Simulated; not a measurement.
# Several inputs for ZnS with Cd replacing Zn

Cell: a supercell of ZnS (space group P6_3mc) built from an entry of the Crystallography Open Database (COD), with all atoms left at the host's positions.

```cif
data_Zn15CdS16
_symmetry_space_group_name_H-M 'P3m1'
_symmetry_Int_Tables_number 156
_cell_length_a 7.6454
_cell_length_b 7.6454
_cell_length_c 12.5200
_cell_angle_alpha 90.000
_cell_angle_beta 90.000
_cell_angle_gamma 120.000
loop_
_atom_site_label
_atom_site_type_symbol
_atom_site_symmetry_multiplicity
_atom_site_Wyckoff_symbol
_atom_site_fract_x
_atom_site_fract_y
_atom_site_fract_z
Cd Cd 1 a 0.0000 0.0000 0.0000
Zn2 Zn 3 d 0.0000 0.5000 0.0000
Zn5 Zn 1 a 0.0000 0.0000 0.5000
Zn6 Zn 3 d 0.0000 0.5000 0.5000
Zn9 Zn 3 d 0.1667 0.3333 0.2500
Zn11 Zn 1 c 0.6667 0.3333 0.2500
Zn13 Zn 3 d 0.3333 0.1667 0.7500
Zn14 Zn 1 b 0.3333 0.6667 0.7500
S17 S 1 a 0.0000 0.0000 0.1875
S18 S 3 d 0.0000 0.5000 0.1875
S21 S 1 a 0.0000 0.0000 0.6875
S22 S 3 d 0.0000 0.5000 0.6875
S25 S 3 d 0.1667 0.3333 0.4375
S27 S 1 c 0.6667 0.3333 0.4375
S29 S 3 d 0.3333 0.1667 0.9375
S30 S 1 b 0.3333 0.6667 0.9375
```

One atom of each set is listed.

Reference run. The numbers come from a DFT calculation (PBE, plane waves and PAW, scalar-relativistic, 420 eV cutoff, Γ-centred 3×3×2 k-points, Fermi–Dirac smearing 0.01 eV).

It gives V_zz (10²¹ V/m²) Cd 0.52 (η 0.00), S29 -1.40 (η 0.24), Zn2 0.26 (η 0.16), among others. Each of these runs changes the input as listed (caps on SCF iterations aside):

A. total_charge: not typed → 1; kpoints.mp_grid.grid: [3, 3, 2] → [4, 4, 3]
B. magnetization: not typed → {spin_polarized: true, spin_orbit: true}; hamiltonian.pseudopotentials: {kind: paw} → {kind: nc}

(1) How does each run end, and how far do the gradients move?

Results:

(1) 

```
run    Cd V_zz (η)  S29 V_zz (η)  Zn2 V_zz (η)  largest change of a gradient tensor, all atoms                                                                                                                                                                 note
  A  -0.017 (0.00)  -0.88 (0.31)   0.10 (0.84)                                            0.65  converged; cell charge +1 on a uniform background; no gap left; on Zn2 the largest value lies along another axis; odd number of electrons without spin polarisation
  B              –             –             –                                               –                                                                                                                         refused: 3 input errors — fix all and re-run
```

Run A moves a gradient tensor by up to 0.65, on S29 (V_zz from -1.40 to -0.88); against its own size the tensor moves most on Cd among sites above 0.3 (by 0.54, V_zz from 0.52 to -0.017). Run B holds spin-orbit coupling on scalar files.

Run A changes total_charge, kpoints.mp_grid.grid together, so the table can't tell their shares apart.

On the reference run: The defect repeats with the cell of 32 atoms, so it feels its images: sites between two images don't show the values beside a lone defect, and zeros or small values of η there can come from the images' arrangement. S and Zn carry a gradient in the pure host already, so the values there aren't the defect's effect alone. Without spin–orbit coupling (the program notes it for Cd) the gradients can shift by some per cent, and by up to a factor of two, as the program warns. The neighbours have not yet relaxed around the defect (largest force 1.9 eV/Å), so a real crystal will differ.
